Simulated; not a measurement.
Cell and atoms are relaxed with the symmetry kept. Start:

Space group P6_3/mmc (No. 194). a = 3.980 Å, b = 3.980 Å, c = 5.024 Å, α = 90.00°, β = 90.00°, γ = 120.00°
| atom | site | symmetry | x | y | z |
| --- | --- | --- | --- | --- | --- |
| Ni | 2d | -6m2 | 0.6667 | 0.3333 | 0.2500 |
| Ni | 2a | -3m. | 0.0000 | 0.0000 | 0.0000 |
| Ge | 2c | -6m2 | 0.6667 | 0.3333 | 0.7500 |

Theory: DFT PBE, scalar-relativistic, plane waves, PAW.

Plane waves to 420 eV, a k mesh through Γ of 12×12×8 on the computed 6-atom cell and Gaussian smearing (0.10 eV); no spin polarisation.

**Question.** What does it relax to?

**Answer.** The volume goes up by 0.46 Å³/atom to 11.94 Å³/atom, and the energy falls by 10.3 meV/atom. Final structure:
```
Ni Ge
1.0
     4.02754    0.00000    0.00000
    -2.01377    3.48795    0.00000
     0.00000    0.00000    5.10109
Ni Ge
4 2
Direct
  0.66667 0.33333 0.25000
  0.33333 0.66667 0.75000
  0.00000 0.00000 0.00000
  0.00000 0.00000 0.50000
  0.66667 0.33333 0.75000
  0.33333 0.66667 0.25000
```

A run of the PBE cell relaxation behind this (6 atoms in its input) took 1.8 min of wall time on one thread of Intel Xeon Platinum 8375C (Ice Lake). The host was shared with other jobs. The program was a development build.
